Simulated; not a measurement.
BaAs2Ru2, 5 atoms in the cell. The structure is tetragonal, space group I4/mmm (No. 139). The conventional cell has a = 4.171 Å, b = 4.171 Å, c = 12.425 Å, α = 90.00°, β = 90.00°, γ = 90.00°. Ba (site symmetry 4/mmm) has 8 As at 3.50 Å and 8 Ru at 3.74 Å as nearest neighbours. Ru (site symmetry -4m2) is surrounded by 4 As at 2.42 Å. As (site symmetry 4mm) is surrounded by 4 Ru at 2.42 Å. The cell is a database's computed one.

* Program: an electronic-structure code
* Task: relaxation of cell and atoms
* Functional: BLYP
* Potentials or basis: built-in PAW
* Cutoff: 420 eV (not typed: the program's choice for these potentials)
* k mesh: 9 × 9 × 9
* Occupations: fermi-dirac, width 0.05 eV
* Spin: no spin polarisation

Potentials or basis: built-in PAW.

Run with:

```sh
$ dft run input.yaml --threads 2 --pin off --max-ram 5632MiB --backend cpu --events-out ev --progress --plain --runs-dir out
```

Hardware: 2 threads of AMD EPYC 9R45 96-Core Processor (Zen 5) (shared host).

Task: Estimate the wall time of this run.

Result: Run time: 16 s on 2 threads of AMD EPYC 9R45 96-Core Processor (Zen 5), on a shared host, peak memory 0.68 GiB. Counts: scf iterations 35, plane waves 2293, k points 75, bands 44, ion steps 6.
